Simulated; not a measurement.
# How the vibrations of W$_{3}$N$_{4}$ change with volume

These are results of DFT PBEsol, scalar-relativistic, plane waves, PAW, not measurements. Plane waves to 420 eV; Γ-centred k mesh 8×8×8; Fermi-Dirac smearing of 0.15 eV. No spin polarisation. Phonons by linear response, acoustic sum rule imposed.

Equilibrium structure at this level:
Space group Pm-3m (No. 221). a = 4.181 Å, b = 4.181 Å, c = 4.181 Å, α = 90.00°, β = 90.00°, γ = 90.00°
```
atom site symmetry x y z
   W    3c    4/mm.m  0.5000  0.5000  0.0000
   N    1b m-3m  0.5000  0.5000  0.5000
   N    3d    4/mm.m  0.5000  0.0000  0.0000
```

In a metal, frequencies depend on the k mesh and the smearing, soft modes most. Spin–orbit coupling is left out, which can shift energies with elements as heavy as these.

Cells at 0.98 and 1.02 times the equilibrium volume were relaxed in shape and atoms as far as symmetry leaves them free; γ = −d ln ν / d ln V, modes matched by rank.

(1) Give the optical frequencies at Γ (cm⁻¹) at the three volumes and the mode Grüneisen parameters.

(2) What pressures hold the two strained cells, and what bulk modulus follows?

## Answers

(1)
```tsv
0.98 V	V	1.02 V	γ	degeneracy
317i	312i	307i	–	3
99i	96i	93i	–	3
350	328	298	4.06	3
437	417	397	2.41	3
475	441	407	3.87	3
493	467	448	2.40	3
```

i marks imaginary modes: the cell is unstable against these displacements at all three volumes, and γ isn't given for them.

(2) 7.85 GPa at 0.98 V and -7.03 GPa at 1.02 V, so B = −dP/d ln V ≈ 372 GPa.

Wall times, where recorded: PBEsol single point (2 runs, 7 atoms), 3.4 s each; PBEsol cell relaxation (7 atoms), 13 s; PBEsol phonon run (3 runs), 2 to 2.1 min each. They ran on 2 threads of Arm Neoverse V1. Launch command: `dft run input.yaml --threads 2 --pin off --max-ram 7168MiB --backend cpu --events-out ev --progress --plain --runs-dir out`. The times give a sense of scale, and aren't a controlled comparison. The hosts were shared with other jobs. The program was a development build.
